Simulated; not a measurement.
## SbPt: experiment and calculation

**Experimental background.**

From a printed reference work, textbook, for a bulk crystal of SbPt: lattice constant a 4.13 Å.

The runs below are set against these values where they give the same quantity.

The calculation used an electronic-structure code, DFT PBEsol, scalar-relativistic, plane waves, PAW.

Plane waves to 420 eV, a k mesh through Γ of 12×12×8 on the computed 4-atom cell and Gaussian smearing (0.10 eV); no spin polarisation.

Relaxed structure, symmetry kept:

```
CELL_PARAMETERS angstrom
4.17078 0.00000 0.00000
-2.08539 3.61200 0.00000
0.00000 0.00000 5.46849
ATOMIC_POSITIONS crystal
Sb 0.33333 0.66667 0.25000
Sb 0.66667 0.33333 0.75000
Pt 0.00000 0.00000 0.00000
Pt 0.00000 0.00000 0.50000
```

| Property | Result |
| --- | --- |
| Space group | P6_3/mmc (No. 194) |
| Volume per atom | 139.0 bohr³ |
| Formation energy from the elements' standard states (uncorrected) | -0.412 eV/atom |
| Kohn–Sham band gap | none (metal) |
| Density of states at the Fermi level | 1.82 states/eV per cell |
| Löwdin character within 0.5 eV of the Fermi level | Sb 5p 46 %, Pt 5d 37 %, Sb 5s 10 %, unprojected 4 % |
| Bulk modulus | 141 GPa |
| Its pressure derivative | 5.2 |
| Bader charges (e) | Sb (2 in the cell) 0.72, Pt (2 in the cell) -0.72 |

Spin-orbit coupling is left out, which matters for the bands of heavy elements.

Measured lattice constant a of SbPt: 4.13 Å (a printed reference work, textbook). This calculation gives 4.171 Å (+1.0 %). The measured value has few digits, which limits the comparison. The calculation is for 0 K without zero-point motion.

Cost: 9 runs of about 10 core-minutes in all, on Arm Neoverse V1 (shared hosts).